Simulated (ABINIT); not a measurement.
The system is Al2O3.

```
CELL_PARAMETERS angstrom
2.39880 1.38495 4.46271
-2.39880 1.38495 4.46271
0.00000 -2.76990 4.46271
ATOMIC_POSITIONS crystal
Al 0.69320 0.69320 0.69320
Al 0.30680 0.30680 0.30680
Al 0.50000 0.50000 0.50000
Al 0.00000 0.00000 0.00000
O 0.10797 0.39604 0.72036
O 0.27964 0.89203 0.60396
O 0.60396 0.27964 0.89203
O 0.39604 0.72036 0.10797
O 0.72036 0.10797 0.39604
O 0.89203 0.60396 0.27964
```

Measurements of this composition are mostly on another form, of space group No. 167.

```yaml
Program: ABINIT 10.8.3 (patched build)
Task: relaxation of cell and atoms
Functional: LDA
Potentials_or_basis: JTH PAW LDA v2.0
Cutoff: 626 eV
k_mesh: 4 × 4 × 4
Occupations: fermi-dirac, width 0.05 eV
Spin: no spin polarisation
```

At the start: pressure -4.2 GPa; volume 8.90 Å³/atom.

**Question.** How do energy, volume and symmetry change on relaxing?

**Answer.** Over 7 steps the energy falls by 2.3 meV/atom and the volume is 8.73 Å³/atom (-1.9 %); space group R-3 (No. 148, to 0.05 Å).

Step by step:
```csv
step,energy change (eV),largest force (eV/Å),pressure (GPa),volume (Å³)
1,0.0000,0.0938,-4.25,88.96
2,-0.0198,0.0613,-1.15,87.81
3,-0.0217,0.0676,0.00,87.37
4,-0.0221,0.0517,0.09,87.31
5,-0.0225,0.0429,0.08,87.25
6,-0.0226,0.0393,0.02,87.26
7,-0.0227,0.0235,-0.07,87.27
```

Final structure:
```
Al O
1.0
     2.38487    1.37690    4.42953
    -2.38487    1.37690    4.42953
     0.00000   -2.75381    4.42953
Al O
4 6
Direct
  0.69351 0.69351 0.69351
  0.30649 0.30649 0.30649
  0.50000 0.50000 0.50000
  0.00000 0.00000 0.00000
  0.10885 0.39538 0.72072
  0.27928 0.89115 0.60462
  0.60462 0.27928 0.89115
  0.39538 0.72072 0.10885
  0.72072 0.10885 0.39538
  0.89115 0.60462 0.27928
```

Cost: a run of the LDA cell relaxation behind this (10 atoms in its input) took 17 min of wall time on one thread of Intel Xeon at 2.5 GHz (Skylake/Cascade Lake). Launch command: `abinit run.abi > log 2>&1`. The host was shared with other jobs, which can slow a run.
